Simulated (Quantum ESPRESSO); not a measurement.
**CaF2 under changes of volume**

One of the cells (14.167 Å³/atom); the others are scaled copies at fixed shape and fractional positions:

```
Ca F
1.0
     3.74957    0.00000    0.00000
     0.00000    3.74957    0.00000
     0.00000    0.00000    3.02289
Ca F
1 2
Cartesian
  0.0000 0.0000 1.5114
  1.8748 0.0000 0.0000
  0.0000 1.8748 0.0000
```

The cell comes from a database or a generator and needn't be the stable form of this composition.

```yaml
Program: Quantum ESPRESSO 7.5
Functional: PBE
Potentials_or_basis: SSSP 1.3 efficiency PBE
Cutoff: 748 eV
Density_cutoff: 5987 eV
k_mesh: 7 × 7 × 9
Occupations: fermi-dirac, width 0.05 eV
Spin: no spin polarisation
```

| volume (Å³/atom) | energy over the lowest point (meV/atom) | pressure (GPa) | gap on the mesh (eV) |
| --- | --- | --- | --- |
| 13.317 | 12.00 | 5.0 | 5.22 |
| 13.600 | 4.84 | 3.1 | 5.22 |
| 13.883 | ? | ? | ? |
| 14.167 | 0.00 | -0.3 | 5.21 |
| 14.450 | 1.68 | -1.7 | 5.21 |
| 14.733 | 5.71 | -2.9 | 5.20 |
| 15.017 | 11.85 | -4.0 | 5.19 |

Problem. What does the run at 13.883 Å³/atom give?

Solution. Energy over the lowest point 0.95 meV/atom; pressure 1.3 GPa; gap on the mesh 5.22 eV.

Worked out: A Birch-Murnaghan fit of order 3 (a polynomial in V^(-2/3)) to the other rows has its minimum at 14.12 Å³/atom with B0 = V·E''(V) = 75 GPa and B' = 4.6 at fixed shape and positions, which overstates the stiffness. It gives 0.95 meV/atom at 13.883 Å³/atom, against the run's 0.95, and -dE/dV = 1.3 GPa, against 1.3. A straight line through the other rows of the gap, of slope -0.237 eV per unit of ln V, gives 5.21 eV, against the run's 5.22.

Energies are extrapolated to zero smearing.

Caveats: an odd mesh through Γ misses points on the zone boundary, where band edges often lie.

Run times: 6 timed runs behind this (PBE single point; inputs of 3 atoms) needed 24 to 28 s of wall time each (median 28 s), on one thread of Arm Neoverse V1. Launch command: `OMP_NUM_THREADS=1 pw.x -in pw.in > pw.out`. The hosts were shared with other jobs, which can slow a run.
